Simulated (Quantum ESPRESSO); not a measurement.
Set up this calculation in Quantum ESPRESSO 7.5, as an ASE script.

| Item | Value |
| --- | --- |
| Task | single point |
| Functional | vdW-DF |
| Potentials or basis | SPMS 1.0 PBE |
| Cutoff | 544 eV |
| Density cutoff | 2177 eV |
| k mesh | 10 × 14 × 11 |
| Occupations | methfessel-paxton, width 0.2 eV |
| Spin | no spin polarisation |
| Mixing beta | 0.5 |
| Most SCF iterations | 120 |
| SCF threshold | 2e-10 Ry |

The structure of Si lies in Si.xyz:

```xyz
1
Lattice="-0.3815112600 1.9002978700 1.9720425700 1.6960999500 0.0269397800 1.5635915300 1.9685575700 1.7643044500 -0.2455178400" Properties=species:S:1:pos:R:3 pbc="T T T"
Si     0.0000000000      0.0000000000      0.0000000000
```

This isn't the form of Si at room conditions, which is diamond.

One way to write it, as run:

run.py

```python
import numpy as np
from ase.calculators.espresso import Espresso, EspressoProfile
from ase.io import read

atoms = read('Si.xyz')

input_data = {
    'control': {'calculation': 'scf', 'prefix': 'pwscf', 'outdir': './tmp', 'tprnfor': True, 'tstress': True, 'disk_io': 'nowf'},
    'system': {'ecutwfc': 40.0, 'nbnd': 7, 'input_dft': 'vdw-df', 'occupations': 'smearing', 'smearing': 'mp', 'degauss': 0.01469973},
    'electrons': {'conv_thr': 2e-10, 'electron_maxstep': 120, 'mixing_beta': 0.5},
}
pseudopotentials = {'Si': '14_Si_4_1.9_1.9_pbe_n_v1.0.upf'}
profile = EspressoProfile(command='pw.x', pseudo_dir='pseudo')
dft = Espresso(profile=profile, input_data=input_data, pseudopotentials=pseudopotentials, kpts=(10, 14, 11), koffset=(0, 0, 0))
atoms.calc = dft

print(f'energy {atoms.get_potential_energy():.8f} eV')
print('forces (eV/A)')
print(np.round(atoms.get_forces(), 6))
print('stress (eV/A^3, Voigt)')
print(np.round(atoms.get_stress(), 8))
print(f'Fermi level {dft.get_fermi_level():.4f} eV')
```

Potentials or basis: SPMS 1.0 PBE.

Command:

```bash
$ OMP_NUM_THREADS=1 python run.py
```

It gave:

```
Pressure               : 21.0 GPa
Band gap on the k mesh : none (metal or under the smearing width)
```

Caveat: the potentials were made for another functional, which shifts forces and pressure; so large a pressure means that the cell lies far from this level's equilibrium, or that cutoff or potentials fall short.

Run time: 98 s on 1 thread of Intel(R) Xeon(R) Platinum 8488C (Sapphire Rapids), with other jobs on the host, peak memory 0.08 GiB.
